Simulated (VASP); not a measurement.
Set up this calculation in VASP 6.6.1, as an ASE script.

| Property | Result |
| --- | --- |
| Task | single point |
| Functional | PBE |
| Potentials or basis | VASP PAW PBE potentials, release 64 (Ti_sv, H) |
| Cutoff | 520 eV |
| k mesh | 12 × 12 × 12 |
| Occupations | gaussian, width 0.02 eV |
| Spin | no spin polarisation |
| Further INCAR settings | ALGO = Fast; EDIFF = 1.00e-07; NBANDS = 14 |

Crystal: TiH2.

```xyz
3
Lattice="-1.5965 1.5965 2.1335 1.5965 -1.5965 2.1335 1.5965 1.5965 -2.1335" Properties=species:S:1:pos:R:3 pbc="T T T"
Ti    0.0000    0.0000    0.0000
H     1.5965    0.0000    1.0668
H     0.0000    1.5965    1.0668
```

One way to write it, as run:

run.py

```python
from ase import Atoms
from ase.calculators.vasp import Vasp
from ase.dft.bandgap import bandgap

atoms = Atoms(
    ['Ti', 'H', 'H'],
    cell=[[-1.5965, 1.5965, 2.1335], [1.5965, -1.5965, 2.1335], [1.5965, 1.5965, -2.1335]],
    scaled_positions=[[0.0, 0.0, 0.0], [0.25, 0.75, 0.5], [0.75, 0.25, 0.5]],
    pbc=True,
)
calc = Vasp(
    directory='calc',
    xc='pbe',
    pp='PBE',
    setups='recommended',
    prec='Accurate',
    encut=520,
    ediff=1e-07,
    ismear=0,
    sigma=0.02,
    lreal=False,
    lasph=True,
    nelm=100,
    algo='Fast',
    isif=2,
    lwave=False,
    lcharg=False,
    kpts=[12, 12, 12],
    gamma=True,
    nbands=14,
)
atoms.calc = calc

print('energy (eV):', atoms.get_potential_energy())
print('free energy (eV):', atoms.get_potential_energy(force_consistent=True))
print('forces (eV/A):')
print(atoms.get_forces())
print('stress (eV/A^3, Voigt):', atoms.get_stress())
print('Fermi level (eV):', calc.get_fermi_level())
gap, top, bottom = bandgap(calc)
print('band gap (eV):', gap, 'from (spin, k, band)', top, 'to', bottom)
```

Potentials or basis: VASP PAW PBE potentials, release 64 (Ti_sv, H).

Launch:

```console
$ python run.py
```

It gave:

- Pressure: -1.1 GPa
- Band gap on the k mesh: none (metal or under the smearing width)

Wall time 66 s on 1 thread of Intel(R) Xeon(R) Platinum 8488C (Sapphire Rapids), on a shared host, peak memory 0.17 GiB.
